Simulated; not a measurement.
**How the field gradients follow the size of the cell in Mo₃S₄**

Reference cell: an entry of the Crystallography Open Database (COD), ions relaxed with PBE at fixed cell.

Space group R-3:H (No. 148); a = 9.2000, c = 10.8800 Å, γ = 120.00°.

| site | Wyckoff | site symmetry | x | y | z |
| --- | --- | --- | --- | --- | --- |
| Mo | 18f | 1 | 0.8225 | 0.8385 | 0.3894 |
| S7 | 6c | 3. | 0.0000 | 0.0000 | 0.2194 |
| S9 | 18f | 1 | 0.9690 | 0.6825 | 0.4182 |

One atom of each set is listed; the run and its k-mesh use a cell of 14 atoms with edges of 6.43, 6.43, 6.43 Å.

Computed with an electronic-structure code: DFT, PBE, plane waves and PAW, scalar-relativistic, 420 eV cutoff, Γ-centred 6×6×6 k-points, Fermi–Dirac smearing 0.05 eV.

The cell is scaled uniformly, and the ions relax again at each size.

Task: How do the gradients (10²¹ V/m²) respond?

Result: 

| V/V₀ | Mo V_zz (η) | S7 V_zz (η) | S9 V_zz (η) |
| --- | --- | --- | --- |
| 0.94 | 3.23 (0.59) | -0.88 (0.00) | -4.23 (0.93) |
| 0.96 | 2.92 (0.50) | -0.99 (0.00) | -4.23 (0.92) |
| 0.98 | 2.60 (0.47) | -1.07 (0.00) | -4.23 (0.91) |
| 1.00 | 2.38 (0.61) | -1.19 (0.00) | -4.26 (0.88) |
| 1.02 | 2.17 (0.90) | -1.29 (0.00) | -4.28 (0.87) |
| 1.04 | -2.31 (0.76) | -1.42 (0.00) | -4.31 (0.85) |
| 1.06 | -2.51 (0.49) | -1.54 (0.00) | -4.31 (0.84) |

Logarithmic slopes d ln|V_zz|/d ln V over the series, for the sites that change steadily: S7 4.7. Point charges on a uniformly scaled lattice would give −1; atoms that shift within the cell as it changes, and charge that moves in the bonds, make the difference.

With no gap above 0.1 eV, as in a metal, the gradients can converge slowly in k. Without spin–orbit coupling (the program notes it for Mo) the gradients can shift by some per cent, and by up to a factor of two, as the program warns. On some sites the largest principal value moves to another axis along the series, and the sign of V_zz can flip with it.

Time and hardware: 7 timed runs behind this (inputs of 14 atoms) took 46 to 80 s of wall time each (median 66 s), on 4 threads of Intel Xeon Platinum 8259CL (Skylake/Cascade Lake). Launch command: `dft run input.yaml --threads 4 --pin off --max-ram 8192MiB --backend cpu --events-out ev --progress --plain --runs-dir out`. The hosts were shared with other jobs. The program was a development build.
